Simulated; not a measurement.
Theory: DFT PBE+D3(BJ), scalar-relativistic, plane waves, PAW. Settings: cutoff 420 eV, Γ-centred meshes spaced at most about 0.3 Å⁻¹, and about 0.25 Å⁻¹ or finer for metals (2π included), Gaussian smearing. Spin is collinear.

These are static total energies at zero pressure.

Question: Which of these relaxed structures of CrO2 is the lowest in energy?
A. (parallel moments up to 1.7 μB) Space group P4_2/mnm (No. 136), tetragonal, a = 4.421 Å, c = 2.912 Å. Around Cr lie 6 O at 1.90–1.91 Å; O is surrounded by 3 Cr at 1.90–1.91 Å.
B. (parallel moments up to 1.7 μB) Space group P-3m1 (No. 164), trigonal, a = 2.881 Å, c = 4.513 Å. Cr has 6 O at 1.92 Å; O is surrounded by 3 Cr at 1.92 Å.

Answer: A. The other, B, lies 196 meV/atom higher. Forms: A rutile type, P4_2/mnm; B cadmium iodide type, P-3m1. Counting O atoms around Cr (those within 1.25 times the shortest such distance or 1.15 times the sum of covalent radii): A has Cr 6; B has Cr 6. Origin: A, reached from a Materials Project cell; B, invented.

In such compounds of Cr a zero gap at this level may well be an artefact, since no Hubbard U is applied. Another magnetic order may lie lower. Cells relaxed within their symmetry can be saddle points. Some types were kept out of the candidates beforehand, so the set may lack a known form.
